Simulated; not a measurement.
# ZrS$_{3}$ (P2_1/m), generalised stacking fault

All numbers below come from an electronic-structure code, DFT r2SCAN, scalar-relativistic, plane waves, PAW. The runs took a 500 eV cutoff, a Γ-centred 7×3×3 mesh and Gaussian smearing (0.05 eV). No spin polarisation. Energies are free energies at this smearing, counted from the undisturbed cell; pressure is positive in compression.

Zero of the scan (relaxed at this level; it needn't be the usual structure):

```
Zr S
1.0
     0.00000   -3.64972    0.00000
    -3.99183    0.00000   -9.16784
    10.37013    0.00000   -0.00398
Zr S
4 12
Direct
  0.25000 0.34922 0.31699
  0.25000 0.34922 0.81699
  0.75000 0.65078 0.68301
  0.75000 0.65078 0.18301
  0.25000 0.82232 0.84831
  0.25000 0.82232 0.34831
  0.75000 0.17768 0.15169
  0.75000 0.17768 0.65169
  0.75000 0.55277 0.39527
  0.75000 0.55277 0.89527
  0.25000 0.44723 0.60473
  0.25000 0.44723 0.10473
  0.75000 0.17831 0.35124
  0.75000 0.17831 0.85124
  0.25000 0.82169 0.64876
  0.25000 0.82169 0.14876
```

The cell holds layers and no dispersion correction was added, so their binding is poorly described.

The cut lies on the cell's a–b face, a (1 0 -1) plane (indices in the standard cell, whose axes needn't be the Cartesian ones shown) of area 36.49 Å², between layers 1.99 Å apart. Vector c is tilted by f times 1·a + 0·b (length 3.650 Å) with the atoms' Cartesian places fixed: one unrelaxed fault a cell.

```csv
f,γ (mJ/m²),"shear traction, the slope of γ along the slip (GPa)",gap on the mesh (eV)
0.0000,0,0.0,1.52
0.1000,64,?,?
0.2000,247,6.4,1.23
0.3000,508,7.6,1.18
0.4000,759,5.6,1.06
```

By symmetry 0.6000 repeats 0.4000, 0.8000 repeats 0.2000 in energy, with the opposite slope along the path.

**Question.** Give the withheld values.

**Answer.** shear traction, the slope of γ along the slip (GPa) at f = 0.1000: 3.5; gap on the mesh (eV) at f = 0.1000: 1.36.

Cost: 5 runs of about 17 core-minutes in all, on Intel Xeon Processor @ 2.50GHz (Skylake/Cascade Lake) (shared hosts).